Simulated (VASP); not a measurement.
# HfS2 (P-3m1) in VASP: notebook

One crystal, HfS2, is run at these levels: TB-mBJ, LAK; tasks: band structure.

Everything below comes from runs of VASP 6.6.1. Logs are shortened: lines on timing, memory, paths and dates and some standing lists are left out, and cuts for length are marked.

**What was measured.**

“Stress-Tuned Optical Transitions in Layered 1T-MX2 (M= Hf, Zr, Sn; X= S, Se) Crystals”, 2022, arxiv:2210.12074 quotes, for a bulk crystal of HfS2: band gap 1.96 eV (indirect).

How close the calculation comes is told below.

## 1. Starting point

The structure is trigonal, space group P-3m1 (No. 164). Conventional cell: a = 3.640 Å, b = 3.640 Å, c = 6.056 Å, α = 90.00°, β = 90.00°, γ = 120.00°. Hf (site symmetry -3m) is surrounded by 6 S at 2.54 Å. S (site symmetry 3m) is surrounded by 3 Hf at 2.54 Å.

The cell is a database's computed one.

## 2. Band structure, TB-mBJ, spin-orbit coupling, no magnetisation

POSCAR

```
HfS2
1.0
    3.6396641800      0.0000000000      0.0000000000
   -1.8198320900      3.1520416411      0.0000000000
    0.0000000000      0.0000000000      6.0555624700
Hf S
1 2
Direct
    0.0000000000      0.0000000000      0.0000000000
    0.3333333333      0.6666666667      0.2360479500
    0.6666666667      0.3333333333      0.7639520500
```

INCAR.step1

```
PREC = Accurate
ENCUT = 520
EDIFF = 1E-5
ISMEAR = -1
SIGMA = 0.05
LREAL = F
LASPH = T
NELM = 100
ALGO = Normal
ISIF = 2
LWAVE = T
LCHARG = F
LNONCOLLINEAR = T
MAGMOM = 0 0 0 0 0 0 0 0 0
LORBIT = 11
LSORBIT = T
GGA_COMPAT = F
LMAXMIX = 4
GGA = PE
```

INCAR.step2

```
PREC = Accurate
ENCUT = 520
EDIFF = 1E-6
ISMEAR = -1
SIGMA = 0.05
LREAL = F
LASPH = T
NELM = 100
ALGO = Normal
ISIF = 2
LWAVE = F
LCHARG = F
LNONCOLLINEAR = T
MAGMOM = 0 0 0 0 0 0 0 0 0
LORBIT = 11
LSORBIT = T
GGA_COMPAT = F
LMAXMIX = 4
METAGGA = MBJ
ISTART = 1
```

KPOINTS

```
Automatic mesh
0
Gamma
  6 6 4
```

KPOINTS_OPT

```
path GMKGALHA,LM,KH
20
line-mode
reciprocal
 0.0000000000  0.0000000000  0.0000000000  G
 0.5000000000  0.0000000000  0.0000000000  M

 0.5000000000  0.0000000000  0.0000000000  M
 0.3333333333  0.3333333333  0.0000000000  K

 0.3333333333  0.3333333333  0.0000000000  K
 0.0000000000  0.0000000000  0.0000000000  G

 0.0000000000  0.0000000000  0.0000000000  G
 0.0000000000  0.0000000000  0.5000000000  A

 0.0000000000  0.0000000000  0.5000000000  A
 0.5000000000  0.0000000000  0.5000000000  L

 0.5000000000  0.0000000000  0.5000000000  L
 0.3333333333  0.3333333333  0.5000000000  H

 0.3333333333  0.3333333333  0.5000000000  H
 0.0000000000  0.0000000000  0.5000000000  A

 0.5000000000  0.0000000000  0.5000000000  L
 0.5000000000  0.0000000000  0.0000000000  M

 0.3333333333  0.3333333333  0.0000000000  K
 0.3333333333  0.3333333333  0.5000000000  H
```

Potentials or basis: VASP PAW PBE potentials, release 64 (Hf_pv, S).

Run with:

```console
cat potpaw_PBE.64/Hf_pv/POTCAR potpaw_PBE.64/S/POTCAR > POTCAR
cp INCAR.step1 INCAR
mpirun -np 1 vasp_ncl > vasp.out
cp INCAR.step2 INCAR
mpirun -np 1 vasp_ncl > vasp.out
```

OUTCAR:

```text
PREC = Accurate
   ENCUT = 520
   EDIFF = 1E-6
   ISMEAR = -1
   LREAL = F
   LASPH = T
   NELM = 100
   ISIF = 2
   LNONCOLLINEAR = T
   LORBIT = 11
   LSORBIT = T
   METAGGA = MBJ
   ISTART = 1

 ion  position               nearest neighbor table
   1  0.000  0.000  0.000-   2 2.54   3 2.54   2 2.54   3 2.54   3 2.54   2 2.54
   2  0.333  0.667  0.236-   1 2.54   1 2.54   1 2.54
   3  0.667  0.333  0.764-   1 2.54   1 2.54   1 2.54

  LATTYP: Found a hexagonal cell.
 ALAT       =     3.6396641800
 C/A-ratio  =     1.6637695596

  Lattice vectors:

 A1 = (   3.6396641800,   0.0000000000,   0.0000000000)
 A2 = (  -1.8198320900,   3.1520416411,   0.0000000000)
 A3 = (   0.0000000000,   0.0000000000,   6.0555624700)

Analysis of symmetry for initial positions (statically):
=====================================================================
 Subroutine PRICEL returns:
 Original cell was already a primitive cell.

 Routine SETGRP: Setting up the symmetry group for a
 hexagonal supercell.

 Subroutine GETGRP returns: Found 12 space group operations
 (whereof 12 operations were pure point group operations)
 out of a pool of 24 trial point group operations.

The static configuration has the point symmetry D_3d.

Analysis of symmetry for dynamics (positions and initial velocities):
=====================================================================
 Subroutine PRICEL returns:
 Original cell was already a primitive cell.

 Routine SETGRP: Setting up the symmetry group for a
 hexagonal supercell.

 Subroutine GETGRP returns: Found 12 space group operations
 (whereof 12 operations were pure point group operations)
 out of a pool of 24 trial point group operations.

The dynamic configuration has the point symmetry D_3d.

Analysis of structural, dynamic, and magnetic symmetry:
=====================================================================
 Subroutine PRICEL returns:
 Original cell was already a primitive cell.

 Routine SETGRP: Setting up the symmetry group for a
 hexagonal supercell.

 Subroutine GETGRP returns: Found 12 space group operations
 (whereof 12 operations were pure point group operations)
 out of a pool of 24 trial point group operations.

The overall configuration has the point symmetry D_3d.
[... 958 lines left out ...]
  -------------------------------------------------------------------------------------
  Total       -6.3235368     -6.3235368     -5.1595779     -0.0000000      0.0000000      0.0000000
  in kB     -145.8353749   -145.8353749   -118.9917930     -0.0000000      0.0000000      0.0000000
  external PRESSURE =    -136.8875143 kB  Pullay stress =       0.0000000 kB

 VOLUME and BASIS-vectors are now :
 -----------------------------------------------------------------------------
  energy-cutoff  :      520.00
  volume of cell :       69.47
      direct lattice vectors                 reciprocal lattice vectors
     3.639664180  0.000000000  0.000000000     0.274750623  0.158627346  0.000000000
    -1.819832090  3.152041641  0.000000000     0.000000000  0.317254692  0.000000000
     0.000000000  0.000000000  6.055562470     0.000000000  0.000000000  0.165137426

 POSITION                                       TOTAL-FORCE (eV/Angst)
 -----------------------------------------------------------------------------------
      0.00000      0.00000      0.00000        -0.000000      0.000000     -0.000000
     -0.00000      2.10136      1.42940         0.000000      0.000000     -2.679442
      1.81983      1.05068      4.62616        -0.000000     -0.000000      2.679442
 -----------------------------------------------------------------------------------
    total drift:                                0.000000     -0.000000      0.000000

  FREE ENERGIE OF THE ION-ELECTRON SYSTEM (eV)
  ---------------------------------------------------
  free  energy   TOTEN  =       826.5083954157 eV

  energy  without entropy=      826.5083954160  energy(sigma->0) =      826.50839542

 Spin-Orbit-Coupling matrix elements

 Ion:    1  E_soc:     -1.2728513
 l=   1
     0.0000000    -0.2067856    -0.2071871
    -0.2067856     0.0000000    -0.2067856
    -0.2071871    -0.2067856     0.0000000
 l=   2
     0.0000000    -0.0011656     0.0000000    -0.0011656    -0.0039763
    -0.0011656     0.0000000    -0.0028296    -0.0013696    -0.0011656
     0.0000000    -0.0028296     0.0000000    -0.0028296     0.0000000
    -0.0011656    -0.0013696    -0.0028296     0.0000000    -0.0011656
    -0.0039763    -0.0011656     0.0000000    -0.0011656     0.0000000
 l=   3
     0.0000000     0.0000000     0.0000000     0.0000000     0.0000000     0.0000000     0.0000000
     0.0000000     0.0000000     0.0000000     0.0000000     0.0000000     0.0000000     0.0000000
     0.0000000     0.0000000     0.0000000     0.0000000     0.0000000     0.0000000     0.0000000
     0.0000000     0.0000000     0.0000000     0.0000000     0.0000000     0.0000000     0.0000000
[... 29 lines left out ...]
 l=   2
     0.0000000     0.0000000     0.0000000     0.0000000     0.0000000
     0.0000000     0.0000000     0.0000000     0.0000000     0.0000000
     0.0000000     0.0000000     0.0000000     0.0000000     0.0000000
     0.0000000     0.0000000     0.0000000     0.0000000     0.0000000
     0.0000000     0.0000000     0.0000000     0.0000000     0.0000000
 l=   3
     0.0000000     0.0000000     0.0000000     0.0000000     0.0000000     0.0000000     0.0000000
     0.0000000     0.0000000     0.0000000     0.0000000     0.0000000     0.0000000     0.0000000
     0.0000000     0.0000000     0.0000000     0.0000000     0.0000000     0.0000000     0.0000000
     0.0000000     0.0000000     0.0000000     0.0000000     0.0000000     0.0000000     0.0000000
     0.0000000     0.0000000     0.0000000     0.0000000     0.0000000     0.0000000     0.0000000
     0.0000000     0.0000000     0.0000000     0.0000000     0.0000000     0.0000000     0.0000000
     0.0000000     0.0000000     0.0000000     0.0000000     0.0000000     0.0000000     0.0000000

 total charge

# of ion       s       p       d       tot
------------------------------------------
    1        0.288   6.569   1.297   8.153
    2        1.423   2.611   0.000   4.034
    3        1.423   2.611   0.000   4.034
--------------------------------------------------
tot          3.135  11.791   1.297  16.222

 magnetization (x)

# of ion       s       p       d       tot
------------------------------------------
    1        0.000  -0.000   0.000  -0.000
    2        0.000  -0.000   0.000  -0.000
    3        0.000  -0.000   0.000  -0.000
--------------------------------------------------
tot          0.000  -0.000   0.000  -0.000

 magnetization (y)

# of ion       s       p       d       tot
------------------------------------------
    1       -0.000   0.000   0.000   0.000
    2       -0.000   0.000   0.000   0.000
    3        0.000   0.000   0.000   0.000
--------------------------------------------------
tot         -0.000   0.000   0.000   0.000

 magnetization (z)

# of ion       s       p       d       tot
------------------------------------------
    1       -0.000   0.000   0.000  -0.000
    2        0.000   0.000   0.000   0.000
    3        0.000   0.000   0.000   0.000
--------------------------------------------------
tot         -0.000   0.000   0.000  -0.000
```

OUTCAR.step1:

```text
PREC = Accurate
   ENCUT = 520
   EDIFF = 1E-5
   ISMEAR = -1
   LREAL = F
   LASPH = T
   NELM = 100
   ISIF = 2
   LNONCOLLINEAR = T
   LORBIT = 11
[... 1127 lines left out ...]
# of ion       s       p       d       tot
------------------------------------------
    1        0.000   0.000   0.000   0.000
    2        0.000   0.000   0.000   0.000
    3       -0.000   0.000   0.000   0.000
--------------------------------------------------
tot          0.000   0.000   0.000   0.000

 magnetization (z)

# of ion       s       p       d       tot
------------------------------------------
    1        0.000  -0.000   0.000  -0.000
    2        0.000   0.000   0.000   0.000
    3        0.000   0.000   0.000   0.000
--------------------------------------------------
tot          0.000  -0.000   0.000  -0.000
```

Wall time 12 min (1 thread of Intel Xeon 6975P-C (Granite Rapids), shared host); peak memory 0.42 GiB.

Results:

| Quantity | Value |
| --- | --- |
| Valence electrons inside the program's atomic spheres | Hf 8.15; S 4.03 |

Caveat: the PAW data sets were made with another functional, which shifts forces and pressure a little.

## 3. Band structure, LAK

INCAR

```
SYSTEM = HfS2
  PREC = Accurate
  ENCUT = 520
  EDIFF = 1E-6
  ISMEAR = -1
  SIGMA = 0.05
  LREAL = .False.
  LASPH = .True.
  NELM = 80
  ALGO = Normal
  ISIF = 2
  LWAVE = .False.
  LCHARG = .False.
  LMAXMIX = 4
  METAGGA = LAK
  LMIXTAU = .True.
```

KPOINTS

```
Automatic mesh
0
Gamma
  8 8 5
  0 0 0
```

POSCAR is that of step 2.

Changes to KPOINTS_OPT since step 2:

```diff
@@ -1,3 +1,3 @@
 path GMKGALHA,LM,KH
-20
+15
 line-mode
```

Potentials or basis: VASP PAW PBE potentials, release 64 (Hf_pv, S).

Run with:

```console
cat potpaw_PBE.64/Hf_pv/POTCAR potpaw_PBE.64/S/POTCAR > POTCAR
mpirun -np 1 vasp_std > vasp.out
```

OUTCAR:

```text
SYSTEM = HfS2
   PREC = Accurate
   ENCUT = 520
   EDIFF = 1E-6
   ISMEAR = -1
   LREAL = .False.
   LASPH = .True.
   NELM = 80
   ISIF = 2
   METAGGA = LAK

 ion  position               nearest neighbor table
   1  0.000  0.000  0.000-   2 2.54   3 2.54   2 2.54   3 2.54   3 2.54   2 2.54
   2  0.333  0.667  0.236-   1 2.54   1 2.54   1 2.54
   3  0.667  0.333  0.764-   1 2.54   1 2.54   1 2.54

  LATTYP: Found a hexagonal cell.
 ALAT       =     3.6396641800
 C/A-ratio  =     1.6637695596

  Lattice vectors:

 A1 = (   3.6396641800,   0.0000000000,   0.0000000000)
 A2 = (  -1.8198320900,   3.1520416411,   0.0000000000)
 A3 = (   0.0000000000,   0.0000000000,   6.0555624700)

Analysis of symmetry for initial positions (statically):
=====================================================================
 Subroutine PRICEL returns:
 Original cell was already a primitive cell.

 Routine SETGRP: Setting up the symmetry group for a
 hexagonal supercell.

 Subroutine GETGRP returns: Found 12 space group operations
 (whereof 12 operations were pure point group operations)
 out of a pool of 24 trial point group operations.
[... 174 lines left out ...]
  band No.  band energies     occupation
      1     -29.1915      2.00000
      2     -29.0790      2.00000
      3     -29.0789      2.00000
      4     -11.0610      2.00000
      5      -9.3560      2.00000
      6      -1.9446      2.00000
      7      -0.2292      2.00000
      8      -0.2292      2.00000
      9       2.5386      2.00000
     10       2.5386      2.00000
     11       2.5848      2.00000
     12       5.2273      0.00000
     13       5.2274      0.00000
     14       5.9470      0.00000
[... 401 lines left out ...]
      2     -29.1612      2.00000
      3     -29.1489      2.00000
      4      -9.6436      2.00000
      5      -9.5520      2.00000
      6      -1.4470      2.00000
      7      -0.8511      2.00000
      8      -0.2365      2.00000
      9       0.3337      2.00000
     10       0.5171      2.00000
     11       1.3844      2.00000
     12       5.7688      0.00000
     13       6.3867      0.00000
     14       7.2827      0.00000
     15       8.5695      0.00000

 [... further k-points ...]
[... 5 lines left out ...]
  --------------------------------------------------------------------------------------
  -------------------------------------------------------------------------------------
  Total        1.0946304      1.0946304      0.4368551      0.0000000      0.0000000      0.0000000
  in kB       25.2447080     25.2447080     10.0748873      0.0000000      0.0000000      0.0000000
  external PRESSURE =      20.1881011 kB  Pullay stress =       0.0000000 kB

 VOLUME and BASIS-vectors are now :
 -----------------------------------------------------------------------------
  energy-cutoff  :      520.00
  volume of cell :       69.47
      direct lattice vectors                 reciprocal lattice vectors
     3.639664180  0.000000000  0.000000000     0.274750623  0.158627346  0.000000000
    -1.819832090  3.152041641  0.000000000     0.000000000  0.317254692  0.000000000
     0.000000000  0.000000000  6.055562470     0.000000000  0.000000000  0.165137426

 POSITION                                       TOTAL-FORCE (eV/Angst)
 -----------------------------------------------------------------------------------
      0.00000      0.00000      0.00000        -0.000000      0.000000      0.000000
     -0.00000      2.10136      1.42940         0.000000     -0.000000      0.153465
      1.81983      1.05068      4.62616        -0.000000      0.000000     -0.153465
 -----------------------------------------------------------------------------------
    total drift:                                0.000000     -0.000000     -0.000000

  FREE ENERGIE OF THE ION-ELECTRON SYSTEM (eV)
  ---------------------------------------------------
  free  energy   TOTEN  =        39.4340024228 eV

  energy  without entropy=       39.4340024249  energy(sigma->0) =       39.43400242
```

Wall time 3.7 min (1 thread of Intel Xeon 6975P-C (Granite Rapids), shared host); peak memory 0.23 GiB.

Results:

| Property | Result |
| --- | --- |
| Free energy | 39.4340 eV |
| Pressure | 2.0 GPa |
| Largest force | 0.153 eV/Å |
| Band gap on the k mesh | 1.77 eV, indirect (least direct gap 2.51 eV) |
| Band gap along the path | 1.75 eV, indirect (least direct gap 2.56 eV) |

Forces on the atoms (eV/Å):
```
Hf   0.000  0.000  0.000
S    0.000  0.000  0.153
S    0.000  0.000 -0.153
```

Levels at the corners of the path, in eV from the valence-band top:
| point | band 8 | band 9 | band 10 | band 11 | band 12 | band 13 | band 14 | band 15 |
| --- | --- | --- | --- | --- | --- | --- | --- | --- |
| Γ | -2.87 | -0.10 | -0.10 | -0.06 | 2.59 | 2.59 | 3.31 | 6.16 |
| M | -2.54 | -2.37 | -1.81 | -1.34 | 1.89 | 4.68 | 4.71 | 6.98 |
| M | -2.54 | -2.37 | -1.81 | -1.34 | 1.89 | 4.68 | 4.71 | 6.98 |
| K | -3.48 | -2.06 | -2.06 | -1.69 | 3.21 | 4.34 | 4.34 | 6.31 |
| K | -3.48 | -2.06 | -2.06 | -1.69 | 3.21 | 4.34 | 4.34 | 6.31 |
| Γ | -2.87 | -0.10 | -0.10 | -0.06 | 2.59 | 2.59 | 3.31 | 6.16 |
| Γ | -2.87 | -0.10 | -0.10 | -0.06 | 2.59 | 2.59 | 3.31 | 6.16 |
| A | -2.84 | -1.64 | -0.19 | -0.19 | 2.56 | 2.56 | 3.63 | 6.48 |
| A | -2.84 | -1.64 | -0.19 | -0.19 | 2.56 | 2.56 | 3.63 | 6.48 |
| L | -2.65 | -2.28 | -1.16 | -0.94 | 1.75 | 4.67 | 4.76 | 6.61 |
| L | -2.65 | -2.28 | -1.16 | -0.94 | 1.75 | 4.67 | 4.76 | 6.61 |
| H | -3.63 | -2.09 | -1.80 | -1.80 | 3.39 | 4.07 | 4.07 | 6.79 |
| H | -3.63 | -2.09 | -1.80 | -1.80 | 3.39 | 4.07 | 4.07 | 6.79 |
| A | -2.84 | -1.64 | -0.19 | -0.19 | 2.56 | 2.56 | 3.63 | 6.48 |
| L | -2.65 | -2.28 | -1.16 | -0.94 | 1.75 | 4.67 | 4.76 | 6.61 |
| M | -2.54 | -2.37 | -1.81 | -1.34 | 1.89 | 4.68 | 4.71 | 6.98 |
| K | -3.48 | -2.06 | -2.06 | -1.69 | 3.21 | 4.34 | 4.34 | 6.31 |
| H | -3.63 | -2.09 | -1.80 | -1.80 | 3.39 | 4.07 | 4.07 | 6.79 |

Caveat: the PAW data sets were made with another functional, which shifts forces and pressure a little; spin-orbit coupling is left out, which moves the levels of the heavy elements.

## 4. Comparison with measurements

Step 3. A measured gap of HfS2 is 1.96 eV (indirect; quoted in “Stress-Tuned Optical Transitions in Layered 1T-MX2 (M= Hf, Zr, Sn; X= S, Se) Crystals”, 2022, arxiv:2210.12074); the calculated 1.75 eV misses it by -0.21 eV. Spin-orbit coupling on Hf is left out. The value is that of LAK, without temperature or zero-point motion. The cell is a database's relaxed one, not the measured one, which moves gaps too.
